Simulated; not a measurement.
## Point defect: Ta on a Nb site in LiNbO3

Method: DFT PBE, scalar-relativistic, plane waves, PAW. Run with 420 eV cutoff, 2×2×2 k-mesh, shifted by half a step, Gaussian smearing of 0.01 eV, collinear spin in charge +1, -1 alone.

Host crystal, relaxed:

```cif
data_structure
_symmetry_space_group_name_H-M 'P 1'
_symmetry_Int_Tables_number 1
_cell_length_a 5.6899
_cell_length_b 5.6899
_cell_length_c 5.6899
_cell_angle_alpha 54.895
_cell_angle_beta 54.895
_cell_angle_gamma 54.895
_cell_volume 114.78
loop_
_atom_site_label
_atom_site_type_symbol
_atom_site_fract_x
_atom_site_fract_y
_atom_site_fract_z
_atom_site_occupancy
Li1 Li 0.64289 0.64289 0.64289 1
Li2 Li 0.35711 0.35711 0.35711 1
Nb1 Nb 0.85578 0.85578 0.85578 1
Nb2 Nb 0.14422 0.14422 0.14422 1
O1 O 0.04408 0.43744 0.78672 1
O2 O 0.78672 0.04408 0.43744 1
O3 O 0.43744 0.78672 0.04408 1
O4 O 0.95592 0.56256 0.21328 1
O5 O 0.21328 0.95592 0.56256 1
O6 O 0.56256 0.21328 0.95592 1
```

Supercell of 40 atoms, rows in host cell vectors: -1 1 -1; 1 -1 -1; -1 -1 1. Atoms relax at the host's cell, keeping the symmetry that the supercell leaves at the site. The cell is small, so energies carry finite-size errors of tenths of an eV. The host's Kohn–Sham gap is 3.96 eV. Atoms are taken from and returned to the elements' standard states. Charged cells are corrected for image charges with the computed static dielectric tensor (mean 25.4) and aligned with the host's potential at far atoms (alignment terms reach 0.11 eV). No band-filling term is added, and the Fermi level counts from the host's valence band top.

Spin-orbit coupling is left out, which matters for the bands and energies of heavy elements.

Defect: Ta on a Nb site set at (0.856, 0.856, 0.856) of the host cell. Before relaxation its nearest neighbours are 3 O at 1.89 Å, 3 O at 2.15 Å.

```json
{"charge": "+1", "E_f at the valence band top (eV)": "-0.53", "over the neutral state (eV)": "0.04", "moment (μB)": "0.50", "largest move (Å)": "0.04", "atoms near the site": "3 O at 1.92 Å, 3 O at 2.12 Å"}
{"charge": "0", "E_f at the valence band top (eV)": "-0.57", "over the neutral state (eV)": "0.00", "moment (μB)": "0.00", "largest move (Å)": "0.03", "atoms near the site": "3 O at 1.91 Å, 3 O at 2.12 Å"}
{"charge": "-1", "E_f at the valence band top (eV)": "3.43", "over the neutral state (eV)": "4.00", "moment (μB)": "1.00", "largest move (Å)": "0.05", "atoms near the site": "3 O at 1.92 Å, 3 O at 2.11 Å"}
```

Among the charges computed the stable one is 0 at the valence band top and stays so across the gap. In charge +1, -1 the extra carrier would gain by moving to a band edge of the host, so it isn't bound in the gap. In charge +1, -1 the cell has partly filled bands: a level of the defect may be part filled, the carrier may sit in the host's bands, or levels may cross between the k points, so transitions that involve it are doubtful. Fractional moments come from partly filled bands of the small cell.

Cost: 8 of the runs behind this took 1.5 s to 2.5 min of wall time each (median 22 s), on 1 to 4 threads of Arm Neoverse V1 or Intel Xeon 6975P-C (Granite Rapids), where recorded. For example: PBE single point, 1.5 s on 4 threads; PBE relaxation (3 runs), 45 s to 2.5 min each on 4 threads. Launch command of the longest: `dft run input.yaml --threads 4 --pin off --max-ram 10240MiB --backend cpu --events-out ev --progress --plain --runs-dir out`. Each time covers all that its run computed. Some machines were shared, and the program was a development build.
